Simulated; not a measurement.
# CdCl2 (R-3m): equation of state

Aim: energy against volume of CdCl2 in PBEsol, for its equilibrium volume and stiffness.

All numbers are computed with an electronic-structure code; they aren't measurements. Logs are shortened: lines on timing, memory, paths and dates and some standing lists are left out, and cuts for length are marked.

**1. The structure**

The structure is trigonal, space group R-3m (No. 166). Conventional cell: a = 3.850 Å, b = 3.850 Å, c = 17.460 Å, α = 90.00°, β = 90.00°, γ = 120.00°. Cd (site symmetry -3m) is surrounded by 6 Cl at 2.66 Å. Cl (site symmetry 3m) has 3 Cd at 2.66 Å as nearest neighbours.

**2. Single point, PBEsol, 23.41 Å³/atom (volume scaled by 0.94)**

input.yaml

```yaml
crystal:
  lattice:
    - [1.8857032593, 1.0887112844, 5.7011911527]
    - [-1.8857032593, 1.0887112844, 5.7011911527]
    - [0.0, -2.1774225687, 5.7011911527]
  atoms:
    - { symbol: Cd, position: [0.0, 0.0, 0.0] }
    - { symbol: Cl, position: [0.75, 0.75, 0.75] }
    - { symbol: Cl, position: [0.25, 0.25, 0.25] }
hamiltonian:
  xc: pbesol
  pseudopotentials: { kind: paw }
kpoints:
  mp_grid: { grid: [8, 8, 8] }
scf:
  occupations: { method: fermi_dirac, width: 0.05 }
output:
  forces: true
  stress: true
  eigenvalues: true
```

Potentials or basis: built-in PAW.

Launch:

```sh
> dft run input.yaml --threads 2 --pin off --max-ram 5632MiB --backend cpu --events-out ev --progress --plain --runs-dir out
```

Standard output:

```text
Warning: RAYON_NUM_THREADS=2 ignored (pool sized by the plan → 2); use --threads N
basis.fft_grid_basis auto: the FFT boxes are laid along the combinations [[1, 0, -1], [0, 1, -1], [0, 0, 1]] of the cell's own vectors, 3.771, 3.771 and 6.103 Å long. The dense box has 27×27×45 points. Along the cell's own vectors, as sized, it would have 45×45×45, 2.78 times as many. Of the 12 symmetry operations that the crystal satisfies within crystal.symmetry.tolerance (time reversal apart; of a slab, those that keep its plane) the dense box along the cell's own vectors carries 12, and the one as laid loses 8 of those. basis.fft_grid_basis: typed keeps the cell's own vectors: state it where this run's energies or levels are differenced outside the engine with another run's, or held beside a run that keeps those vectors.
Engine: dft, aarch64-unknown-linux-gnu
Pseudopotentials: kind: paw
Pseudopotential: Cd, paw, valence charge 20, recommended cutoff 420 eV (normal), Cd.paw
Pseudopotential: Cl, paw, valence charge 7, recommended cutoff 420 eV (normal), Cl.paw
Functional definition: PBEsol
  exchange = pbesol_x
  correlation = pbesol_c
Crystal: 3 atoms, lattice volume = 70.227 Å³
Basis set: ecut = 420 eV, 1387 PW (Γ), FFT grids on a1−a3, a2−a3, a3, exchange–correlation on 54×54×90 points (8 copies of the dense FFT grid, shifted against one another)
Bands: 21, of which v1, the nominal top of the filled ones, is band 17 counted from 1 (16 counted from 0)
Symmetry: 12 space group operations
Space group: R-3m (ITA 166), of the structure as read, at distance tolerance 4.1e-5 Å
k-points: 65 of 512
Non-local potential: Cd, projectors of the file, l = 0: 3, l = 1: 2, l = 2: 2, l = 3: 1
Non-local potential: Cl, projectors of the file, l = 0: 2, l = 1: 2, l = 2: 2
PAW form: soft (Blöchl's): semilocal exchange-correlation on the pseudo side does not see the compensation charge
PAW frozen core: Cd, regenerated for the run's functional, and the local potential with it (the file was generated under x = pbe(κ = 0.804, μ = 0.2195149727645171), c = pbe(β = 0.06672455060314922))
PAW frozen core: Cl, regenerated for the run's functional, and the local potential with it (the file was generated under x = pbe(κ = 0.804, μ = 0.2195149727645171), c = pbe(β = 0.06672455060314922))
PAW one-centre angular grid: Cd, 590 points (default); XC on 64 Gauss nodes
PAW one-centre angular grid: Cl, 110 points (default); XC on 64 Gauss nodes
Initial density: superposition of atomic densities (neutral atoms: chi_scale 0, normalization atom), corrected by the library's trained network
Initial wavefunctions: pseudopotential atomic-orbital guess
Functional: x = pbesol(κ = 0.804, μ = 0.12345679012345678), c = pbesol(β = 0.046)
SCF iter   1: F=—  HF=-10308.919681 eV  |F-HF|=—  |Δ(HF+E_count)|=         —  Δρ=5.37e-3  dr2=2.49e-2  ethr=1.77e-3  ⟨swp⟩=6.1  Hψ=6308  notcnv=0
preconditioner: auto → none  [insulator: Δε(μ)=3.435 eV  Ē_g=12.768 eV  σ=0.050 eV  W_gap=1.00  n_scr=16 (ndim 8)  ℏωp=22.6 eV  f_vac=0.103  D(μ)=0.00/eV (n_scr^D=0)  ε∞_Penn≈4.1]
SCF iter   2: F=—  HF=-10308.912472 eV  |F-HF|=—  |Δ(HF+E_count)|=   7.21e-3  Δρ=1.35e-3  dr2=1.27e-3  ethr=7.33e-5  ⟨swp⟩=2.6  Hψ=2964  notcnv=0
SCF iter   3: F=—  HF=-10308.912265 eV  |F-HF|=—  |Δ(HF+E_count)|=   2.06e-4  Δρ=6.56e-4  dr2=2.59e-4  ethr=3.74e-6  ⟨swp⟩=2.0  Hψ=1768  notcnv=0
SCF iter   4: F=—  HF=-10308.912232 eV  |F-HF|=—  |Δ(HF+E_count)|=   3.38e-5  Δρ=2.92e-4  dr2=3.81e-5  ethr=7.61e-7  ⟨swp⟩=2.1  Hψ=1732  notcnv=0
SCF iter   5: F=—  HF=-10308.912231 eV  |F-HF|=—  |Δ(HF+E_count)|=   8.35e-7  Δρ=7.88e-5  dr2=2.87e-6  ethr=1.12e-7  ⟨swp⟩=1.1  Hψ=1442  notcnv=0
SCF iter   6: F=-10308.912231 eV  HF=-10308.912231 eV  |F-HF|=2.40e-8  |Δ(HF+E_count)|=   2.25e-7  Δρ=1.11e-5  dr2=5.91e-8  ethr=2.94e-10  ⟨swp⟩=3.2  Hψ=5325  notcnv=0
SCF 1 converged in 6 iterations: F = -10308.912231 eV  dr2 = 5.91e-8
SCF converged after 6 iterations
Free energy (F): -10308.912231 eV
Harris-Foulkes:  -10308.912231 eV  (|F-HF|=2.40e-8)
Internal energy: -10308.912231 eV  (E = F + TS)
E sigma→0 (E₀):  -10308.912231 eV
Fermi energy:    6.487700 eV
--- Per-component energies (eV) ---
  E_band       = -545.630535
  E_kinetic    = 826.903621
  E_local      = -4887.744536  (includes V_loc(G=0)·N_el)
  E_nonlocal   = 96.629338
  E_hartree    = 2209.131642
  E_xc         = -386.655595
  E_vxc        = -462.810898  (∫ρ·V_xc dr)
  E_paw        = -5299.148103  (= ΣΔE_a)
  E_vpaw       = -536.882705  (= ΣTr[D̂ρ^β])
  E_aug_tail   = 0.000200  (compensation charges beyond the density's cutoff)
  E_ewald      = -2868.527622
  E_core_change = 0.498824  (= ΣΔE_core)
  E_smearing   = -0.000000  (= −TS)
  E_closure    = -0.000000  (closes the sum)
  Σ components = -10308.912231   (vs F -10308.912231, Δ=0.00e0)
--- Forces (eV/Å), atoms counted from 1 ---
  atom   1  Cd    -0.00000000     0.00000000     0.00000000
  atom   2  Cl    -0.00000000     0.00000000     0.07837206
  atom   3  Cl     0.00000000    -0.00000000    -0.07837206
  max |Σ_I F_I| component: 1.39e-17 eV/Å
--- Stress (GPa, compression-positive) ---
        2.022146       0.000000       0.000000
        0.000000       2.022146      -0.000000
        0.000000      -0.000000       1.867019
  P = ⅓ Tr σ = 1.9704 GPa (19.704 kbar)
--- Band table (eV; the first three rows and the last of 65) ---
  k-point 0: bands = ["-95.4361", "-56.5535", "-56.5533", "-56.5533", "-9.4230", "-8.5510", "-2.0348", "-2.0348", "-1.8735", "-1.5292", "-1.5292", "1.3251", "3.9011", "3.9011", "4.3684", "4.4143", "4.4143", "8.1416", "10.5759", "13.5753", "13.5753"]
  k-point 1: bands = ["-95.4361", "-56.5536", "-56.5534", "-56.5534", "-9.3412", "-8.5592", "-1.9998", "-1.9803", "-1.8149", "-1.5481", "-1.5325", "1.3588", "3.3981", "3.7894", "3.9396", "4.3667", "4.4410", "8.7186", "11.1251", "12.9078", "13.8503"]
  k-point 2: bands = ["-95.4361", "-56.5543", "-56.5536", "-56.5534", "-9.1307", "-8.5810", "-1.9366", "-1.8798", "-1.6490", "-1.5898", "-1.5105", "1.4041", "2.5973", "3.1589", "3.4851", "4.2964", "4.3158", "9.6021", "11.7680", "12.8758", "14.3956"]
  k-point 64: bands = ["-95.4361", "-56.5535", "-56.5533", "-56.5533", "-9.2083", "-8.8205", "-2.0295", "-2.0295", "-1.7818", "-1.5286", "-1.5286", "2.0084", "3.0287", "3.7438", "3.7438", "4.5592", "4.5592", "9.4015", "10.7367", "13.9435", "13.9435"]
```

Wall time 2.5 s (2 threads of Arm Neoverse V1, shared host); peak memory 0.37 GiB.

What came out:

| Item | Value |
| --- | --- |
| Free energy | -10308.9122 eV |
| Pressure | 2.0 GPa |
| Largest force | 0.078 eV/Å |
| Band gap on the k mesh | 3.49 eV, indirect (least direct gap 3.73 eV) |

Caveat: the cell's inner coordinates are idealised or old, which leaves forces on the atoms; the PAW data sets come from PBE, with cores solved anew for the run's functional, which leaves a small shift of forces and pressure.

**3. Single point, PBEsol, 23.91 Å³/atom (volume scaled by 0.96)**

Changes to input.yaml since step 2:

```diff
@@ -2,5 +2,5 @@
   lattice:
-    - [1.8857032593, 1.0887112844, 5.7011911527]
-    - [-1.8857032593, 1.0887112844, 5.7011911527]
-    - [0.0, -2.1774225687, 5.7011911527]
+    - [1.8989832972, 1.0963785179, 5.741341709]
+    - [-1.8989832972, 1.0963785179, 5.741341709]
+    - [0.0, -2.1927570357, 5.741341709]
   atoms:
```

Potentials or basis: built-in PAW.

Launch:

```sh
> dft run input.yaml --threads 2 --pin off --max-ram 5632MiB --backend cpu --events-out ev --progress --plain --runs-dir out
```

Standard output:

```text
Warning: RAYON_NUM_THREADS=2 ignored (pool sized by the plan → 2); use --threads N
basis.fft_grid_basis auto: the FFT boxes are laid along the combinations [[1, 0, -1], [0, 1, -1], [0, 0, 1]] of the cell's own vectors, 3.798, 3.798 and 6.146 Å long. The dense box has 27×27×45 points. Along the cell's own vectors, as sized, it would have 45×45×45, 2.78 times as many. Of the 12 symmetry operations that the crystal satisfies within crystal.symmetry.tolerance (time reversal apart; of a slab, those that keep its plane) the dense box along the cell's own vectors carries 12, and the one as laid loses 8 of those. basis.fft_grid_basis: typed keeps the cell's own vectors: state it where this run's energies or levels are differenced outside the engine with another run's, or held beside a run that keeps those vectors.
[... 7 set-up lines as earlier in the session ...]
Crystal: 3 atoms, lattice volume = 71.721 Å³
Basis set: ecut = 420 eV, 1423 PW (Γ), FFT grids on a1−a3, a2−a3, a3, exchange–correlation on 54×54×90 points (8 copies of the dense FFT grid, shifted against one another)
Bands: 21, of which v1, the nominal top of the filled ones, is band 17 counted from 1 (16 counted from 0)
[... 1 set-up line as earlier in the session ...]
Space group: R-3m (ITA 166), of the structure as read, at distance tolerance 4.2e-5 Å
k-points: 65 of 512
[... 10 set-up lines as earlier in the session ...]
SCF iter   1: F=—  HF=-10308.932228 eV  |F-HF|=—  |Δ(HF+E_count)|=         —  Δρ=5.29e-3  dr2=2.52e-2  ethr=1.77e-3  ⟨swp⟩=6.0  Hψ=6310  notcnv=0
preconditioner: auto → Resta (q_TF=auto, 2.409 Å⁻¹)  ε∞=4.1  [insulator: Δε(μ)=3.357 eV  Ē_g=12.675 eV  σ=0.050 eV  W_gap=1.00  n_scr=22 (ndim 8)  ℏωp=22.4 eV  f_vac=0.109  D(μ)=0.00/eV (n_scr^D=0)  ε∞_Penn≈4.1]
SCF iter   2: F=—  HF=-10308.925578 eV  |F-HF|=—  |Δ(HF+E_count)|=   6.65e-3  Δρ=2.03e-3  dr2=3.84e-3  ethr=7.40e-5  ⟨swp⟩=2.3  Hψ=2714  notcnv=0
SCF iter   3: F=—  HF=-10308.924655 eV  |F-HF|=—  |Δ(HF+E_count)|=   9.24e-4  Δρ=4.86e-4  dr2=1.17e-4  ethr=1.13e-5  ⟨swp⟩=2.0  Hψ=1748  notcnv=0
SCF iter   4: F=—  HF=-10308.924699 eV  |F-HF|=—  |Δ(HF+E_count)|=   4.47e-5  Δρ=1.74e-4  dr2=2.02e-5  ethr=3.43e-7  ⟨swp⟩=2.4  Hψ=2130  notcnv=0
SCF iter   5: F=—  HF=-10308.924686 eV  |F-HF|=—  |Δ(HF+E_count)|=   1.36e-5  Δρ=3.80e-5  dr2=1.10e-6  ethr=5.95e-8  ⟨swp⟩=2.0  Hψ=2077  notcnv=0
SCF iter   6: F=-10308.924688 eV  HF=-10308.924688 eV  |F-HF|=1.67e-8  |Δ(HF+E_count)|=   1.91e-6  Δρ=9.38e-6  dr2=9.95e-8  ethr=2.94e-10  ⟨swp⟩=6.8  Hψ=6338  notcnv=0
SCF 1 converged in 6 iterations: F = -10308.924688 eV  dr2 = 9.95e-8
SCF converged after 6 iterations
Free energy (F): -10308.924688 eV
Harris-Foulkes:  -10308.924688 eV  (|F-HF|=1.67e-8)
Internal energy: -10308.924688 eV  (E = F + TS)
E sigma→0 (E₀):  -10308.924688 eV
Fermi energy:    6.169639 eV
--- Per-component energies (eV) ---
  E_band       = -553.771313
  E_kinetic    = 826.137857
  E_local      = -4919.213074  (includes V_loc(G=0)·N_el)
  E_nonlocal   = 96.588683
  E_hartree    = 2220.979012
  E_xc         = -386.292238
  E_vxc        = -462.320221  (∫ρ·V_xc dr)
  E_paw        = -5299.156620  (= ΣΔE_a)
  E_vpaw       = -536.935278  (= ΣTr[D̂ρ^β])
  E_aug_tail   = 0.000200  (compensation charges beyond the density's cutoff)
  E_ewald      = -2848.467332
  E_core_change = 0.498824  (= ΣΔE_core)
  E_smearing   = -0.000000  (= −TS)
  E_closure    = -0.000000  (closes the sum)
  Σ components = -10308.924688   (vs F -10308.924688, Δ=0.00e0)
--- Forces (eV/Å), atoms counted from 1 ---
  atom   1  Cd     0.00000000     0.00000000     0.00000000
  atom   2  Cl    -0.00000000    -0.00000000    -0.06580267
  atom   3  Cl     0.00000000     0.00000000     0.06580267
  max |Σ_I F_I| component: 1.66e-30 eV/Å
--- Stress (GPa, compression-positive) ---
        0.720180       0.000000       0.000000
        0.000000       0.720180       0.000000
        0.000000       0.000000       0.738686
  P = ⅓ Tr σ = 0.7263 GPa (7.263 kbar)
--- Band table (eV; the first three rows and the last of 65) ---
  k-point 0: bands = ["-95.7066", "-56.8233", "-56.8222", "-56.8222", "-9.5888", "-8.7646", "-2.2595", "-2.2595", "-2.1009", "-1.7867", "-1.7867", "1.1202", "3.6579", "3.6579", "4.1114", "4.1351", "4.1351", "7.7833", "10.3136", "13.2824", "13.2824"]
  k-point 1: bands = ["-95.7066", "-56.8233", "-56.8225", "-56.8223", "-9.5111", "-8.7720", "-2.2264", "-2.2075", "-2.0472", "-1.8041", "-1.7895", "1.1550", "3.1676", "3.5477", "3.6851", "4.0917", "4.1755", "8.3450", "10.8487", "12.6115", "13.5441"]
  k-point 2: bands = ["-95.7065", "-56.8232", "-56.8231", "-56.8224", "-9.3116", "-8.7917", "-2.1669", "-2.1112", "-1.8946", "-1.8416", "-1.7682", "1.2023", "2.3905", "2.9328", "3.2521", "4.0260", "4.0534", "9.2109", "11.4880", "12.5469", "14.0607"]
  k-point 64: bands = ["-95.7066", "-56.8233", "-56.8222", "-56.8222", "-9.3839", "-9.0189", "-2.2547", "-2.2547", "-2.0208", "-1.7862", "-1.7862", "1.7707", "2.8262", "3.5064", "3.5064", "4.2750", "4.2750", "9.0103", "10.4388", "13.6341", "13.6341"]
```

Wall time 2.6 s (2 threads of Arm Neoverse V1, shared host); peak memory 0.38 GiB.

Results:

```yaml
Free_energy: -10308.9247 eV
Pressure: 0.7 GPa
Largest_force: 0.066 eV/Å
Band_gap_on_the_k_mesh: 3.42 eV, indirect (least direct gap 3.65 eV)
```

Caveat: the cell's inner coordinates are idealised or old, which leaves forces on the atoms; the PAW data sets come from PBE, with cores solved anew for the run's functional, which leaves a small shift of forces and pressure.

**4. Single point, PBEsol, 24.41 Å³/atom (volume scaled by 0.98)**

Changes to input.yaml since step 3:

```diff
@@ -2,5 +2,5 @@
   lattice:
-    - [1.8989832972, 1.0963785179, 5.741341709]
-    - [-1.8989832972, 1.0963785179, 5.741341709]
-    - [0.0, -2.1927570357, 5.741341709]
+    - [1.9120801476, 1.103939988, 5.7809384204]
+    - [-1.9120801476, 1.103939988, 5.7809384204]
+    - [0.0, -2.2078799759, 5.7809384204]
   atoms:
@@ -20 +20,5 @@
   eigenvalues: true
+  write_density: true
+  write_potential: true
+  elf: true
+  volumetric_format: npy
```

Launch:

```sh
> dft run input.yaml --threads 2 --pin off --max-ram 5632MiB --backend cpu --events-out ev --progress --plain --runs-dir out
```

It took 4.4 s on 2 threads of Arm Neoverse V1, shared host; peak memory 0.38 GiB.

It converged, with:

* Free energy: -10308.9262 eV
* Pressure: -0.4 GPa
* Largest force: 0.198 eV/Å
* Band gap on the k mesh: 3.34 eV, indirect (least direct gap 3.57 eV)

Caveat: the cell's inner coordinates are idealised or old, which leaves forces on the atoms; the PAW data sets come from PBE, with cores solved anew for the run's functional, which leaves a small shift of forces and pressure.

**5. Single point, PBEsol, 24.90 Å³/atom**

input.yaml

```yaml
crystal:
  lattice:
    - [1.925, 1.1113992682, 5.82]
    - [-1.925, 1.1113992682, 5.82]
    - [0.0, -2.2227985364, 5.82]
  atoms:
    - { symbol: Cd, position: [0.0, 0.0, 0.0] }
    - { symbol: Cl, position: [0.75, 0.75, 0.75] }
    - { symbol: Cl, position: [0.25, 0.25, 0.25] }
hamiltonian:
  xc: pbesol
  pseudopotentials: { kind: paw }
kpoints:
  mp_grid: { grid: [8, 8, 8] }
scf:
  occupations: { method: fermi_dirac, width: 0.05 }
output:
  forces: true
  stress: true
  eigenvalues: true
```

Launch:

```sh
> dft run input.yaml --threads 2 --pin off --max-ram 5632MiB --backend cpu --events-out ev --progress --plain --runs-dir out
```

Run time: 3.1 s. Hardware: 2 threads of Arm Neoverse V1, shared host; peak memory 0.38 GiB.

It converged, with:

| Quantity | Value |
| --- | --- |
| Free energy | -10308.9180 eV |
| Pressure | -1.4 GPa |
| Largest force | 0.319 eV/Å |
| Band gap on the k mesh | 3.27 eV, indirect (least direct gap 3.48 eV) |

Caveat: the cell's inner coordinates are idealised or old, which leaves forces on the atoms; the PAW data sets come from PBE, with cores solved anew for the run's functional, which leaves a small shift of forces and pressure.

**6. Single point, PBEsol, 25.40 Å³/atom (volume scaled by 1.02)**

Changes to input.yaml since step 5:

```diff
@@ -2,5 +2,5 @@
   lattice:
-    - [1.925, 1.1113992682, 5.82]
-    - [-1.925, 1.1113992682, 5.82]
-    - [0.0, -2.2227985364, 5.82]
+    - [1.9377487159, 1.1187597428, 5.8585441696]
+    - [-1.9377487159, 1.1187597428, 5.8585441696]
+    - [0.0, -2.2375194855, 5.8585441696]
   atoms:
@@ -20 +20,5 @@
   eigenvalues: true
+  write_density: true
+  write_potential: true
+  elf: true
+  volumetric_format: npy
```

Potentials or basis: built-in PAW.

Launch:

```sh
> dft run input.yaml --threads 2 --pin off --max-ram 5632MiB --backend cpu --events-out ev --progress --plain --runs-dir out
```

Wall time 4 s (2 threads of Arm Neoverse V1, shared host); peak memory 0.38 GiB.

Results (log left out):

- Free energy: -10308.9013 eV
- Pressure: -2.2 GPa
- Largest force: 0.430 eV/Å
- Band gap on the k mesh: 3.20 eV, indirect (least direct gap 3.39 eV)

Caveat: the cell's inner coordinates are idealised or old, which leaves forces on the atoms; the PAW data sets come from PBE, with cores solved anew for the run's functional, which leaves a small shift of forces and pressure.

**7. Single point, PBEsol, 25.90 Å³/atom (volume scaled by 1.04)**

input.yaml

```yaml
crystal:
  lattice:
    - [1.9503318524, 1.12602462, 5.8965877302]
    - [-1.9503318524, 1.12602462, 5.8965877302]
    - [0.0, -2.25204924, 5.8965877302]
  atoms:
    - { symbol: Cd, position: [0.0, 0.0, 0.0] }
    - { symbol: Cl, position: [0.75, 0.75, 0.75] }
    - { symbol: Cl, position: [0.25, 0.25, 0.25] }
hamiltonian:
  xc: pbesol
  pseudopotentials: { kind: paw }
kpoints:
  mp_grid: { grid: [8, 8, 8] }
scf:
  occupations: { method: fermi_dirac, width: 0.05 }
output:
  forces: true
  stress: true
  eigenvalues: true
```

Launch:

```sh
> dft run input.yaml --threads 2 --pin off --max-ram 5632MiB --backend cpu --events-out ev --progress --plain --runs-dir out
```

Wall time 2.9 s (2 threads of Arm Neoverse V1, shared host); peak memory 0.38 GiB.

It converged, with:

- Free energy: -10308.8768 eV
- Pressure: -3.0 GPa
- Largest force: 0.532 eV/Å
- Band gap on the k mesh: 3.13 eV, indirect (least direct gap 3.31 eV)

Caveat: the cell's inner coordinates are idealised or old, which leaves forces on the atoms; the PAW data sets come from PBE, with cores solved anew for the run's functional, which leaves a small shift of forces and pressure.

**8. Single point, PBEsol, 26.40 Å³/atom (volume scaled by 1.06)**

Changes to input.yaml since step 7:

```diff
@@ -2,5 +2,5 @@
   lattice:
-    - [1.9503318524, 1.12602462, 5.8965877302]
-    - [-1.9503318524, 1.12602462, 5.8965877302]
-    - [0.0, -2.25204924, 5.8965877302]
+    - [1.9627546832, 1.1331969447, 5.9341466265]
+    - [-1.9627546832, 1.1331969447, 5.9341466265]
+    - [0.0, -2.2663938894, 5.9341466265]
   atoms:
```

Launch:

```sh
> dft run input.yaml --threads 2 --pin off --max-ram 5632MiB --backend cpu --events-out ev --progress --plain --runs-dir out
```

It took 3 s on 2 threads of Arm Neoverse V1, shared host; peak memory 0.38 GiB.

The run converged. Its results:

```
Free energy            : -10308.8457 eV
Pressure               : -3.7 GPa
Largest force          : 0.625 eV/Å
Band gap on the k mesh : 3.07 eV, indirect (least direct gap 3.23 eV)
```

Caveat: the cell's inner coordinates are idealised or old, which leaves forces on the atoms; the PAW data sets come from PBE, with cores solved anew for the run's functional, which leaves a small shift of forces and pressure.

**9. Equation of state, PBEsol**

Potentials or basis: built-in PAW.

No new run: the results of the series are fitted here.

What came out:

- Equilibrium volume: 24.23 Å³/atom
- Bulk modulus at fixed shape and positions: 53 GPa
- Pressure derivative of the bulk modulus: 4.8

Energy against volume, from the lowest point:
```csv
volume (Å³/atom),energy (meV/atom)
23.409,4.66
23.907,0.51
24.405,0.00
24.903,2.73
25.401,8.32
25.899,16.46
26.397,26.85
```

Caveat: the cell was scaled at fixed shape and fractional positions, which overstates the stiffness of a crystal with free parameters, most of all of layers and chains; the cell's inner coordinates are idealised or old, which leaves forces on the atoms.
